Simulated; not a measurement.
NaHg2, DFT, PBEsol, all-electron LAPW, scalar-relativistic, run on 1 thread of Intel(R) Xeon(R) 6975P-C (Granite Rapids) on a shared host.

The cell is COD entry 2310236, as deposited and not checked against the literature; nothing was relaxed. The listed cell was then made from it by scaling, straining or moving an atom.

Command: `dft run input.yaml --threads 1 --pin off --max-ram 4096MiB --backend cpu --events-out ev --progress --plain --runs-dir out`

```yaml
crystal:
  lattice:
    - [5.0289992398, -0.0502899924, -0.0502899924]
    - [-2.5580520309, 4.3803860935, -0.0184074148]
    - [-0.032304, -0.032304, 3.2304]
  atoms:
    - { symbol: Na, position: [0.0, 0.0, 0.0] }
    - { symbol: Hg, position: [0.3333333333, 0.6666666667, 0.5] }
    - { symbol: Hg, position: [0.6666666667, 0.3333333333, 0.5] }
kpoints:
  mp_grid: { grid: [8, 8, 10] }
  band_path:
    path:
      - [0.0, 0.0, 0.0]
      - [0.0, 0.0, 0.5]
      - [-0.5, 0.5, 0.0]
      - [0.0, 0.0, 0.0]
      - [0.0, -0.5, 0.0]
      - [-0.5, 0.0, 0.5]
      - [0.0, 0.0, 0.0]
      - [-0.5, 0.0, 0.0]
      - [0.0, -0.5, 0.5]
    npoints: 5
scf:
  occupations: { method: fermi_dirac, width: 0.05 }
hamiltonian:
  xc: pbesol
  pseudopotentials: { kind: all_electron, lapw: { basis_error: 0.001 } }
output:
  forces: true
  stress: true
  eigenvalues: true
```

**Question.** How large is the problem that the program sets up?

**Answer.** 324 irreducible k-points, 631 plane waves at Γ, 59 bands.

**Question.** About how long does it take, and how much memory does it use?

**Answer.** 2.7 min of wall time for 8 SCF iterations, with a peak of 2 GiB. Times on shared machines scatter by tens of per cent.
